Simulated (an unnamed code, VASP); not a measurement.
**One calculation of AlN, two programs**

The input INCAR:

```
PREC     = Accurate       # precision mode
ENCUT    = 520            # plane-wave cutoff, eV
EDIFF    = 1E-7           # SCF threshold, eV
ISMEAR   = 0              # smearing method
SIGMA    = 0.05           # smearing width, eV
LREAL    = F              # projectors in reciprocal space
LASPH    = T              # aspherical terms in the spheres
NELM     = 60             # most SCF steps
ALGO     = Normal         # electronic algorithm
ISIF     = 2              # what is computed and relaxed
LWAVE    = F              # write WAVECAR
LCHARG   = T              # write CHGCAR
GGA      = PE             # functional
LELF     = T              # ELF
LVHAR    = T            
NBANDS   = 16             # bands
```

Contents of KPOINTS:

```
Automatic mesh
0
Gamma
  9 9 6
```

File POSCAR:

```
AlN
1.0
    3.3121157418      0.0000000000      0.0000000000
   -1.6560578709      2.8683763727      0.0000000000
    0.0000000000      0.0000000000      4.1875630000
Al N
2 2
Direct
    0.3856277259      0.7712554518      0.7500000000
    0.6666666667      0.3333333333      0.2500000000
    0.3333333333      0.6666666667      0.2500000000
    0.6666666667      0.3333333333      0.7500000000
```

Input for the unnamed code:

```yaml
crystal:
  lattice:
    - [3.3121157418, 0.0, 0.0]
    - [-1.6560578709, 2.8683763727, 0.0]
    - [0.0, 0.0, 4.187563]
  atoms:
    - { symbol: Al, position: [0.3856277259, 0.7712554518, 0.75] }
    - { symbol: Al, position: [0.6666666667, 0.3333333333, 0.25] }
    - { symbol: "N", position: [0.3333333333, 0.6666666667, 0.25] }
    - { symbol: "N", position: [0.6666666667, 0.3333333333, 0.75] }
basis:
  ecutwfc: 420
kpoints:
  mp_grid: { grid: [9, 9, 6] }
hamiltonian:
  xc: pbe
scf:
  occupations: { method: gaussian, width: 0.05 }
output:
  forces: true
  stress: true
  eigenvalues: true
```

Alike in both runs: task single point; functional PBE; k mesh 9 × 9 × 6; occupations gaussian, width 0.05 eV; no spin polarisation.

```csv
,VASP,unnamed code
version,VASP 6.6.1,unnamed code
potentials or method,"VASP PAW PBE potentials, release 64 (Al, N)","scalar-relativistic, plane waves, PAW"
plane-wave cutoff (eV),520,420
valence electrons in the cell,16,16
```

|  | VASP | unnamed code | unnamed code less VASP |
| --- | --- | --- | --- |
| gap on the k mesh at the Fermi level (eV) | 3.20 | 3.19 | -0.010 |
| least direct gap on the mesh (eV) | 3.20 | 3.19 | -0.010 |
| pressure (GPa) | 9.9 | 10.0 | +0.13 |
| largest component of the traceless stress (GPa) | 26.90 | 26.70 | -0.197 |
| rms of the force components (eV/Å) | 3.381 | 3.356 | -0.0252 |

Atom by atom the forces differ by 0.025 eV/Å (rms over components).

Caveats: forces of over 1 eV/Å show positions far from the minimum, so gaps and moduli don't describe the material at rest.
